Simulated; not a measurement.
Crystal: BaO.

```
Ba O
1.0
     0.00000    2.75000    2.75000
     2.75000    0.00000    2.75000
     2.75000    2.75000    0.00000
Ba O
1 1
Cartesian
  0.0000 0.0000 0.0000
  2.7500 2.7500 2.7500
```

Program: an electronic-structure code. Alike in all runs: task band structure; potentials or basis built-in PAW; cell as given; smearing fermi-dirac 0.05 eV. Hardware: 2 threads of AMD EPYC 9R45 96-Core Processor (Zen 5) (shared host).

Problem. Order these runs on this cell by their wall time, lowest first.
A. level PBEsol; spin SOC, no magnetisation; k mesh 6 × 6 × 6; cutoff (eV) 420
B. level r2SCAN; spin off; k mesh 8 × 8 × 8; cutoff (eV) 500
C. level BLYP; spin off; k mesh 8 × 8 × 8; cutoff (eV) 420

Solution. C (0.62 s), B (1.4 s), A (3.6 s).
